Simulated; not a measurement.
# NMR crystallography of Li2S with nitrogen replacing S: given against relaxed positions

Start: a supercell of Li2S (antifluorite type, Fm-3m) built from a computed structure from the Materials Project (it need not be an observed phase), with all atoms left at the host's positions.

Space group Fm-3m (No. 225); a = 11.3407 Å.

```
site  Wyckoff  site symmetry       x       y       z
 Li1      32f            .3m  0.3750  0.3750  0.3750
 Li4      32f            .3m  0.8750  0.6250  0.6250
   N       4a           m-3m  0.0000  0.0000  0.0000
 S18      24d           m.mm  0.2500  0.2500  0.0000
 S24       4b           m-3m  0.5000  0.5000  0.5000
```

One atom of each set is listed; the run and its k-mesh use a cell of 24 atoms with edges of 8.02, 8.02, 8.02 Å.

Computed with an electronic-structure code: DFT, PBE, plane waves and PAW, scalar-relativistic, 420 eV cutoff, Γ-centred 3×3×3 k-points, Fermi–Dirac smearing 0.01 eV, cell charge -1.

The largest force at the start is 1.1 eV/Å. Relaxing the ions at fixed cell moves them by 0.285 Å at most (atom 8, Li) and 0.168 Å rms.

| site | moved (Å) | first shell before | first shell after | V_zz before (10²¹ V/m²) | η before |
| --- | --- | --- | --- | --- | --- |
| Li1 | 0.060 | 4 S at 2.46 Å | 4 S at 2.44–2.52 Å | 0.018 | 0.00 |
| Li4 | 0.285 | 1 N at 2.46 Å, 3 S at 2.46 Å | 1 N at 2.17 Å, 3 S at 2.56 Å; also 3 Li at 2.51 Å | -0.12 | 0.00 |
| N | 0.000 | 8 Li at 2.46 Å | 8 Li at 2.17 Å | 0.00 | – |
| S18 | 0.000 | 8 Li at 2.46 Å | 8 Li at 2.44–2.56 Å | -1.81 | 0.01 |

(1) How do the gradients change?

Results:

(1) 

```csv
site,V_zz after,η after,change of V_zz
Li1,0.022,0.00,0.00
Li4,-0.25,0.00,-0.13
N,0.00,–,0.00
S18,1.70,0.58,+3.51
```

The largest change of V_zz is on S18, from -1.81 to 1.70. Where |V_zz| stays above 0.1, η moves most on S18, from 0.01 to 0.58. V_zz changes sign on S18 (same axis). Other sites without a gradient aren't listed.

The defect repeats with the cell of 24 atoms, so it feels its images: sites between two images don't show the values beside a lone defect, and zeros or small values of η there can come from the images' arrangement. A uniform background compensates the cell's charge. With these PAW files V_zz is typically within 2 to 3 % of all-electron values, but misses above 10 % occur on Li.
Before: With a gap of 0.8 eV on this mesh, small gradients can still move by 0.1 × 10²¹ V/m² or more as the k-mesh gets denser. The neighbours have not yet relaxed around the defect (largest force 1.1 eV/Å), so a real crystal will differ.
After: The relaxation keeps the site symmetry m-3m of the start, so the impurity can't leave its site; a start off the site could end lower.

Of two timed runs behind this (inputs of 24 atoms), the shorter took 15 s of wall time and the longer 32 s, on one thread of Arm Neoverse V1. Launch command: `dft run input.yaml --threads 1 --pin off --max-ram 2560MiB --backend cpu --events-out ev --progress --plain --runs-dir out`. The machines were shared, and the program was a development build.
